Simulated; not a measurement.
Crystal: TaN.

```xyz
4
Lattice="3.0500 0.0000 0.0000 -1.5250 2.6414 0.0000 0.0000 0.0000 4.9400" Properties=species:S:1:pos:R:3 pbc="T T T"
Ta    0.0000    1.7609    0.0000
Ta    1.5250    0.8805    2.4700
N     0.0000    1.7609    1.9019
N     1.5250    0.8805    4.3719
```

- Program: an electronic-structure code
- Task: relaxation of cell and atoms
- Functional: r2SCAN
- Potentials or basis: built-in PAW
- Cutoff: 500 eV (not typed: the program's choice for these potentials)
- k mesh: 10 × 10 × 6
- Occupations: fermi-dirac, width 0.05 eV
- Spin: no spin polarisation
- Hubbard terms: Ta d U = 6 eV

At the start: volume 9.95 Å³/atom.

Q: Where does the relaxation end?

A: It ends after 14 steps and the volume is 13.29 Å³/atom (+33.6 %); space group P6_3mc (No. 186, to 0.05 Å).

Step by step:
| step | energy change (eV) | largest force (eV/Å) | volume (Å³) |
| --- | --- | --- | --- |
| 1 | 0.0000 | 2.3777 | 39.80 |
| 2 | -3.6327 | 1.7118 | 45.46 |
| 3 | -4.9928 | 1.5633 | 49.23 |
| 4 | -5.7126 | 1.0255 | 51.91 |
| 5 | -6.0752 | 0.1491 | 53.43 |
| 6 | -6.1980 | 0.4948 | 53.39 |
| 7 | -6.1993 | 0.3110 | 53.58 |
| 8 | -6.2096 | 0.0045 | 52.85 |
| 9 | -6.2100 | 0.0012 | 53.02 |
| 10 | -6.2100 | 0.0003 | 53.03 |
| 11 | -6.2563 | 0.0038 | 53.03 |
| 12 | -6.2577 | 0.0018 | 53.17 |
| 13 | -6.2577 | 0.0002 | 53.17 |
| 14 | -6.2578 | 0.0002 | 53.17 |

Final structure:
```
CELL_PARAMETERS angstrom
3.15117 0.00000 0.00000
-1.57558 2.72899 0.00000
0.00000 0.00000 6.18339
ATOMIC_POSITIONS crystal
Ta 0.33333 0.66667 0.03195
Ta 0.66667 0.33333 0.53195
N 0.33333 0.66667 0.35305
N 0.66667 0.33333 0.85305
```

Caveat: the electronic state changed during the relaxation; the volume moved by over 15 %; the plane-wave basis is chosen anew once the cell has moved, so the energies of steps on either side of that aren't comparable; the PAW data sets come from PBE, with cores solved anew for the run's functional, which leaves a small shift of forces and pressure.

Run time: the r2SCAN+U cell relaxation behind this (4 atoms in its input) took 81 s (wall time) on 2 threads of Arm Neoverse V2, with a peak memory of 0.57 GiB. Command: `dft run input.yaml --threads 2 --pin off --max-ram 5632MiB --backend cpu --events-out ev --progress --plain --runs-dir out`. The host was shared, so the time is rough. The program was a development build.
